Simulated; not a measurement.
The system is PIr2.

```
CELL_PARAMETERS angstrom
0.00000 2.76750 2.76750
2.76750 0.00000 2.76750
2.76750 2.76750 0.00000
ATOMIC_POSITIONS crystal
Ir 0.75000 0.75000 0.75000
Ir 0.25000 0.25000 0.25000
P 0.00000 0.00000 0.00000
```

- Program: an electronic-structure code
- Task: relaxation of cell and atoms
- Functional: PBE
- Potentials or basis: built-in PAW
- Cutoff: 420 eV (not typed: the program's choice for these potentials)
- k mesh: 8 × 8 × 8
- Occupations: fermi-dirac, width 0.05 eV
- Spin: no spin polarisation

At the start: volume 14.13 Å³/atom.

Problem. Where does the relaxation end?

Solution. It ends after 5 steps and the volume is 14.53 Å³/atom (+2.8 %); space group Fm-3m (No. 225, to 0.05 Å).

The path:
```csv
step,energy change (eV),largest force (eV/Å),volume (Å³)
1,0.0000,0.0000,42.39
2,-0.0262,0.0000,43.98
3,-0.0293,0.0000,43.61
4,-0.0294,0.0000,43.59
5,-0.0298,0.0000,43.59
```

Final structure:
```
CELL_PARAMETERS angstrom
0.00000 2.79327 2.79327
2.79327 0.00000 2.79327
2.79327 2.79327 0.00000
ATOMIC_POSITIONS crystal
Ir 0.75000 0.75000 0.75000
Ir 0.25000 0.25000 0.25000
P 0.00000 0.00000 0.00000
```

Caveat: the plane-wave basis is chosen anew once the cell has moved, so the energies of steps on either side of that aren't comparable.

A run of the PBE cell relaxation behind this (3 atoms in its input) needed 5.2 s of wall time on 2 threads of Arm Neoverse V2, with a peak memory of 0.33 GiB. Command: `dft run input.yaml --threads 2 --pin off --max-ram 5632MiB --backend cpu --events-out ev --progress --plain --runs-dir out`. The host was shared with other jobs. The program was a development build.
